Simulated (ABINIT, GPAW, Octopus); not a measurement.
# CrN: programs and potentials compared

```xyz
2
Lattice="0.0000 2.1999 2.1999 2.1999 0.0000 2.1999 2.1999 2.1999 0.0000" Properties=species:S:1:pos:R:3 pbc="T T T"
Cr    3.2998    3.2998    3.2998
N     0.0000    0.0000    0.0000
```

The cell comes from a database or a generator and needn't be the stable form of this composition.

Alike in all runs: task single point; functional PBEsol; k mesh 10 × 10 × 10; occupations fermi-dirac, width 0.05 eV; collinear spin, ferromagnetic start; no spin-orbit coupling. Pressure is positive in compression and, in plane waves, holds the error of the finite cutoff.

```
                             program and potentials  plane-wave cutoff (eV)                                     notes  band gap (eV)  pressure (GPa)  net moment per atom (μB)
Octopus, pseudodojo_pbesol (PseudoDojo 0.4, PBEsol)                       -  9.5 valence electrons an atom on average         no gap               -                      0.97
  GPAW, PAW data sets generated for this functional                     800  5.5 valence electrons an atom on average         no gap           -5.51                      0.95
    ABINIT, PseudoDojo NC SR PBEsol v0.4.1 standard                    1279  9.5 valence electrons an atom on average         no gap           -8.26                      0.97
```

None finds a gap. The pressure spans -8.26 (ABINIT, PseudoDojo NC SR PBEsol v0.4.1 standard) to -5.51 GPa (GPAW, PAW data sets generated for this functional). The net moment per atom spans 0.95 (GPAW, PAW data sets generated for this functional) to 0.97 μB (ABINIT, PseudoDojo NC SR PBEsol v0.4.1 standard). The state is the one that the start led to, which needn't be the lowest.

The functional is the same throughout but for its coding, so the spread measures potentials, basis and numerics; runs on potential files found faulty are left out.

All three runs give a ferromagnetic metal with nearly the same moment, but the coordinates describe zinc-blende CrN, not the familiar rock-salt phase. Chromium is therefore tetrahedrally coordinated, with its e states below the t2 states, and the latter mix strongly with N 2p. The moment of 0.95 to 0.97 μB per atom, counted over both species, is well below the high-spin value for trivalent chromium. This suggests that the short, covalent Cr–N bonds broaden the d bands until the exchange splitting can no longer keep the minority-spin states empty. It also falls short of the integer moment per formula unit expected of a half-metal, the state known from zinc-blende chromium pnictides with larger anions.

The negative pressures indicate that this magnetic state favours a smaller cell, where stronger hybridisation would probably reduce the moment further. The metallic result doesn't carry over to rock-salt CrN, whose octahedral crystal field and antiferromagnetic order make for a different electronic structure.

Wall times with 2 atoms in the input: PBEsol single point in GPAW, 53 s on one thread of Arm Neoverse V1. The hosts were shared with other jobs, which can slow a run.
